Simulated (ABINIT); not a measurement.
# CaCl2 (P4_2/mnm) in ABINIT: relaxation of cell and atoms with LDA

Aim: the relaxation of cell and atoms of CaCl2 with LDA.

All numbers are computed with ABINIT 10.8.3 (patched build); they aren't measurements. Logs are shortened: lines on timing, memory, paths and dates and some standing lists are left out, and cuts for length are marked. The log counts tension as positive stress, the text compression.

## 1. Starting point

It takes space group P4_2/mnm (No. 136, tetragonal). The conventional cell has a = 6.405 Å, b = 6.405 Å, c = 4.184 Å, α = 90.00°, β = 90.00°, γ = 90.00°. Around Ca (site symmetry mmm) lie 6 Cl at 2.75 Å. Around Cl (site symmetry m2m) lie 3 Ca at 2.75 Å.

The cell comes from a database or a generator and needn't be the stable form of this composition.

## 2. Relaxation of cell and atoms, LDA

Input file run.abi:

```
# Pseudopotentials
pp_dirpath "./"
pseudos "Ca.LDA_PW-JTH.xml, Cl.LDA_PW-JTH.xml"

# Structure
acell 6.40523845 6.40523845 4.18432545 Angstrom
rprim
     1.0000000000     0.0000000000     0.0000000000
     0.0000000000     1.0000000000     0.0000000000
     0.0000000000     0.0000000000     1.0000000000
ntypat 2
znucl 20 17
natom 6
typat 1 1 2 2 2 2
xcart
     0.0000000000     0.0000000000     0.0000000000
     3.2026192250     3.2026192250     2.0921627250
     1.2605261387     5.1447123113     2.0921627250
     1.9420930863     1.9420930863     0.0000000000
     5.1447123113     1.2605261387     2.0921627250
     4.4631453637     4.4631453637     0.0000000000 Angstrom
chkprim 0
chksymtnons 0
tolsym 1.0e-6

# Plane-wave basis
ecut 680.284656 eV
pawecutdg 47.0

# k points
kptopt 1
ngkpt 3 3 5
nshiftk 1
shiftk 0.0 0.0 0.0

# Exchange and correlation
ixc 7

# Bands and occupations
nband 29
occopt 3
tsmear 0.00183747

# SCF cycle
nstep 100
tolvrs 1.0e-9

# Output
iomode 3
prtwf 0
prtden 0
prteig 0
prtebands 0
enunit 2

# Relaxation
ionmov 22
ntime 60
tolmxf 0.0002
optcell 2
dilatmx 1.08
ecutsm 0.5
```

Potentials or basis: JTH PAW LDA v2.0.

The run is started by

```bash
$ abinit run.abi > log 2>&1
```

run.abo:

```text
.Version 10.8.3 of ABINIT
 Symmetries : space group P4_2/m n m (#136); Bravais tP (primitive tetrag.)
================================================================================
 Values of the parameters that define the memory need of the present run
     intxc =       0    ionmov =      22      iscf =      17    lmnmax =      18
     lnmax =       6     mgfft =      60  mpssoang =       3    mqgrid =    4035
     natom =       6  nloc_mem =       2    nspden =       1   nspinor =       1
    nsppol =       1      nsym =      16    n1xccc =       1    ntypat =       2
    occopt =       3   xclevel =       1
       mpw =        8743          nfft =      144000          nkpt =           9
 PAW method is used; the additional fine FFT grid is defined by:
   mgfftf=        90    nfftf =    437400
================================================================================
================================================================================

--------------------------------------------------------------------------------
------------- Echo of variables that govern the present computation ------------
--------------------------------------------------------------------------------
 -outvars: echo values of preprocessed input variables --------
            acell      1.2104146442E+01  1.2104146442E+01  7.9072291222E+00 Bohr
              amu      4.00780000E+01  3.54527000E+01
          chkprim           0
      chksymtnons           0
          dilatmx      1.08000000E+00
             ecut      2.50000000E+01 Hartree
           ecutsm      5.00000000E-01 Hartree
           enunit           2
           ionmov          22
              ixc           7
         kptrlatt        3    0    0      0    3    0      0    0    5
          kptrlen      3.63124393E+01
            natom           6
            nband          29
            ngfft          60      60      40
          ngfftdg          90      90      54
             nkpt           9
            nstep         100
             nsym          16
            ntime          60
           ntypat           2
           occopt           3
          optcell           2
        pawecutdg      4.70000000E+01 Hartree
           prtden           0
        prtebands           0
           prteig           0
            prtwf           0
          spgroup         136
           tolmxf      2.00000000E-04
           tolsym      1.00000000E-06
           tolvrs      1.00000000E-09
           tsmear      1.83747000E-03 Hartree
            typat      1  1  2  2  2  2
           useylm           1
           xangst      0.0000000000E+00  0.0000000000E+00  0.0000000000E+00
                       3.2026192250E+00  3.2026192250E+00  2.0921627250E+00
                       1.2605261387E+00  5.1447123113E+00  2.0921627250E+00
                       1.9420930863E+00  1.9420930863E+00  0.0000000000E+00
                       5.1447123113E+00  1.2605261387E+00  2.0921627250E+00
                       4.4631453637E+00  4.4631453637E+00  0.0000000000E+00
            xcart      0.0000000000E+00  0.0000000000E+00  0.0000000000E+00
                       6.0520732208E+00  6.0520732208E+00  3.9536145611E+00
                       2.3820491767E+00  9.7220972649E+00  3.9536145611E+00
                       3.6700240441E+00  3.6700240441E+00  0.0000000000E+00
                       9.7220972649E+00  2.3820491767E+00  3.9536145611E+00
                       8.4341223975E+00  8.4341223975E+00  0.0000000000E+00
             xred      0.0000000000E+00  0.0000000000E+00  0.0000000000E+00
                       5.0000000000E-01  5.0000000000E-01  5.0000000000E-01
                       1.9679613000E-01  8.0320387000E-01  5.0000000000E-01
                       3.0320387000E-01  3.0320387000E-01  0.0000000000E+00
                       8.0320387000E-01  1.9679613000E-01  5.0000000000E-01
                       6.9679613000E-01  6.9679613000E-01  0.0000000000E+00
            znucl       20.00000   17.00000

================================================================================

 chkinp: Checking input parameters for consistency.

================================================================================
== DATASET  1 ==================================================================

--- !DatasetInfo
iteration_state: {dtset: 1, }
dimensions: {natom: 6, nkpt: 9, mband: 29, nsppol: 1, nspinor: 1, nspden: 1, mpw: 8743, }
cutoff_energies: {ecut:  25.0, pawecutdg:  47.0, }
[... 1223 lines left out ...]
    6       0.000015005834      0.000015005834     -0.000000000000

 cartesian coordinates (angstrom) at end:
    1     -0.00000000000000    -0.00000000000000     0.00000000000000
    2      3.12130154320643     3.12130154320643     2.03119157484984
    3      1.23277287260879     5.00983021380407     2.03119157484984
    4      1.88852867059764     1.88852867059764     0.00000000000000
    5      5.00983021380407     1.23277287260879     2.03119157484984
    6      4.35407441581522     4.35407441581522    -0.00000000000000

 cartesian forces (hartree/bohr) at end:
    1     -0.00000000000000    -0.00000000000000    -0.00000000000000
    2     -0.00000000000000    -0.00000000000000    -0.00000000000000
    3     -0.00000127202471     0.00000127202471    -0.00000000000000
    4      0.00000127202471     0.00000127202471    -0.00000000000000
    5      0.00000127202471    -0.00000127202471    -0.00000000000000
    6     -0.00000127202471    -0.00000127202471     0.00000000000000
 frms,max,avg= 8.4801648E-07 1.2720247E-06   0.000E+00  0.000E+00  0.000E+00 h/b

 cartesian forces (eV/Angstrom) at end:
    1     -0.00000000000000    -0.00000000000000    -0.00000000000000
    2     -0.00000000000000    -0.00000000000000    -0.00000000000000
    3     -0.00006541014069     0.00006541014069    -0.00000000000000
    4      0.00006541014069     0.00006541014069    -0.00000000000000
    5      0.00006541014069    -0.00006541014069    -0.00000000000000
    6     -0.00006541014069    -0.00006541014069     0.00000000000000
 frms,max,avg= 4.3606760E-05 6.5410141E-05   0.000E+00  0.000E+00  0.000E+00 e/A
 length scales= 11.796810146067 11.796810146067  7.676791571435 bohr
              =  6.242603086413  6.242603086413  4.062383149700 angstroms
 Fermi (or HOMO) energy (hartree) =   0.12037   Average Vxc (hartree)=  -0.32734
 Eigenvalues (hartree) for nkpt=   9  k points:
 kpt#   1, nband= 29, wtk=  0.02222, kpt=  0.0000  0.0000  0.0000 (reduced coord)
  -1.35651   -1.35643   -0.67217   -0.67217   -0.66929   -0.66929   -0.66872   -0.66839
  -0.45591   -0.43841   -0.43178   -0.43178   -0.08221   -0.04505   -0.04474   -0.02279
  -0.02279   -0.01954   -0.01954   -0.01594    0.01388    0.02226    0.02226    0.03197
   0.21776    0.22652    0.24588    0.25955    0.25956
      occupation numbers for kpt#   1
   2.00000    2.00000    2.00000    2.00000    2.00000    2.00000    2.00000    2.00000
   2.00000    2.00000    2.00000    2.00000    2.00000    2.00000    2.00000    2.00000
   2.00000    2.00000    2.00000    2.00000    2.00000    2.00000    2.00000    2.00000
   0.00000    0.00000    0.00000    0.00000    0.00000
 prteigrs : prtvol=0 or 1, do not print more k-points.

 Fermi (or HOMO) energy (eV) =   3.27533   Average Vxc (eV)=  -8.90734
 Eigenvalues (   eV  ) for nkpt=   9  k points:
 kpt#   1, nband= 29, wtk=  0.02222, kpt=  0.0000  0.0000  0.0000 (reduced coord)
 -36.91250  -36.91032  -18.29072  -18.29072  -18.21244  -18.21244  -18.19691  -18.18783
 -12.40588  -11.92962  -11.74929  -11.74929   -2.23712   -1.22587   -1.21757   -0.62006
  -0.62006   -0.53180   -0.53180   -0.43371    0.37768    0.60563    0.60563    0.87007
   5.92542    6.16401    6.69066    7.06284    7.06295
 prteigrs : prtvol=0 or 1, do not print more k-points.

--- !EnergyTerms
iteration_state     : {dtset: 1, itime: 9, icycle: 1, }
comment             : Components of total free energy in Hartree
kinetic             :  4.62860485869746E+01
hartree             :  3.30574550811569E+01
xc                  : -2.74913956373578E+01
Ewald energy        : -9.29039256765936E+01
psp_core            :  2.24930071604068E+00
local_psp           : -1.13993678763611E+02
PAW spherical_terms :  1.74165150067049E+01
internal            : -1.35379680686686E+02
'-kT*entropy'       :  3.75982039814122E-15
total_energy        : -1.35379680686686E+02
total_energy_eV     : -3.68386878102298E+03
...

--- !EnergyTermsDC
iteration_state     : {dtset: 1, itime: 9, icycle: 1, }
comment             : '"Double-counting" decomposition of free energy'
band_energy         : -1.74377911021875E+01
Ewald energy        : -9.29039256765936E+01
psp_core            :  2.24930071604068E+00
xc_dc               : -2.93408208388443E+01
PAW spherical_terms :  2.05355851220364E+00
internal            : -1.35379678389381E+02
'-kT*entropy'       :  3.75982039814122E-15
total_energy_dc     : -1.35379678389381E+02
total_energy_dc_eV  : -3.68386871851014E+03
...

--- !EnergyTermsWithPAWCore
iteration_state     : {dtset: 1, itime: 9, icycle: 1, }
comment             : 'Components of total free energy, including PAW core contributions'
Total energy        : -3.19888160905955E+03
Total energy DC     : -3.19888160676224E+03
Total energy (eV)   : -8.70460030192846E+04
Total energy DC (eV): -8.70460029567717E+04
...

 rms coord change=  4.5416E-04   atom, delta coord (reduced):
     1       -0.000000000000     -0.000000000000      0.000000000000
     2        0.000000000000      0.000000000000      0.000000000000
     3        0.000681245308     -0.000681245308      0.000000000000
     4       -0.000681245308     -0.000681245308      0.000000000000
     5       -0.000681245308      0.000681245308      0.000000000000
     6        0.000681245308      0.000681245308     -0.000000000000

 Cartesian components of stress tensor (hartree/bohr^3)
  sigma(1 1)=  9.84872436E-07  sigma(3 2)=  0.00000000E+00
  sigma(2 2)=  9.84872436E-07  sigma(3 1)=  0.00000000E+00
  sigma(3 3)= -1.97149022E-06  sigma(2 1)=  0.00000000E+00

-Cartesian components of stress tensor (GPa)         [Pressure=  1.7117E-05 GPa]
- sigma(1 1)=  2.89759475E-02  sigma(3 2)=  0.00000000E+00
- sigma(2 2)=  2.89759475E-02  sigma(3 1)=  0.00000000E+00
- sigma(3 3)= -5.80032448E-02  sigma(2 1)=  0.00000000E+00

== END DATASET(S) ==============================================================
================================================================================

 -outvars: echo values of variables after computation  --------
            acell      1.1796810146E+01  1.1796810146E+01  7.6767915714E+00 Bohr
           etotal     -1.3537967839E+02
            fcart     -0.0000000000E+00 -7.0586078938E-23 -0.0000000000E+00
                      -0.0000000000E+00 -7.0586078938E-23 -0.0000000000E+00
                      -1.2720247135E-06  1.2720247135E-06 -0.0000000000E+00
                       1.2720247135E-06  1.2720247135E-06 -8.2207354245E-31
                       1.2720247135E-06 -1.2720247135E-06 -0.0000000000E+00
                      -1.2720247135E-06 -1.2720247135E-06  8.2207354245E-31
           strten      9.8487243617E-07  9.8487243617E-07 -1.9714902192E-06
                       0.0000000000E+00  0.0000000000E+00  0.0000000000E+00
           xangst     -7.7531568710E-18 -6.4736774835E-18  6.3603226564E-31
                       3.1213015432E+00  3.1213015432E+00  2.0311915748E+00
                       1.2327728726E+00  5.0098302138E+00  2.0311915748E+00
                       1.8885286706E+00  1.8885286706E+00  3.2983233060E-29
                       5.0098302138E+00  1.2327728726E+00  2.0311915748E+00
                       4.3540744158E+00  4.3540744158E+00 -3.2745252433E-29
             xred     -1.2419749844E-18 -1.0370157119E-18  1.5656629181E-31
                       5.0000000000E-01  5.0000000000E-01  5.0000000000E-01
                       1.9747737531E-01  8.0252262469E-01  5.0000000000E-01
                       3.0252262469E-01  3.0252262469E-01  8.1191832097E-30
                       8.0252262469E-01  1.9747737531E-01  5.0000000000E-01
                       6.9747737531E-01  6.9747737531E-01 -8.0606016779E-30
 Calculation completed.
```

It took 12 min on 1 thread of Arm Neoverse V2, shared host; peak memory 0.23 GiB.

What came out:

| Property | Result |
| --- | --- |
| Free energy | -3683.8687 eV |
| Relaxed volume | 26.39 Å³/atom |
| Relaxed cell | a = 6.243 Å, b = 6.243 Å, c = 4.062 Å, α = 90.00°, β = 90.00°, γ = 90.00° |
| Space group after relaxing (to 0.05 Å) | P4_2/mnm (No. 136) |
| Energy gained by relaxing | 21.3 meV/atom |
| Ionic steps | 9 |
| Pressure after relaxing | 0.0 GPa |
| Band gap on the k mesh | 5.06 eV, direct |
| Valence electrons inside the program's atomic spheres | Ca 7.41; Cl 4.37 |

The path:
```
step  energy change (eV)  largest force (eV/Å)  pressure (GPa)  volume (Å³)
   1              0.0000                0.0662           -2.84       171.67
   2             -0.0256                0.0506           -2.59       170.18
   3              5.4193                1.4725           45.85       102.94
   4             -0.1050                0.0868           -1.13       163.40
   5             -0.1073                0.0698           -1.12       163.26
   6             -0.1228                0.0983           -0.51       160.11
   7             -0.1272                0.0263           -0.22       159.09
   8             -0.1279                0.0011            0.01       158.27
   9             -0.1279                0.0001            0.00       158.31
```

Final structure:
```cif
data_structure
_symmetry_space_group_name_H-M 'P 1'
_symmetry_Int_Tables_number 1
_cell_length_a 6.2426
_cell_length_b 6.2426
_cell_length_c 4.0624
_cell_angle_alpha 90.000
_cell_angle_beta 90.000
_cell_angle_gamma 90.000
_cell_volume 158.31
loop_
_atom_site_label
_atom_site_type_symbol
_atom_site_fract_x
_atom_site_fract_y
_atom_site_fract_z
_atom_site_occupancy
Ca1 Ca 0.00000 0.00000 0.00000 1
Ca2 Ca 0.50000 0.50000 0.50000 1
Cl1 Cl 0.19748 0.80252 0.50000 1
Cl2 Cl 0.30252 0.30252 0.00000 1
Cl3 Cl 0.80252 0.19748 0.50000 1
Cl4 Cl 0.69748 0.69748 0.00000 1
```

Levels at points of the mesh, in eV from the valence-band top:
| k point | band 22 | band 23 | band 24 | band 25 | band 26 | band 27 |
| --- | --- | --- | --- | --- | --- | --- |
| (0.00, 0.00, 0.00) | -0.26 | -0.26 | 0.00 | 5.06 | 5.29 | 5.82 |

Caveat: an odd mesh through Γ misses points on the zone boundary, where band edges often lie.
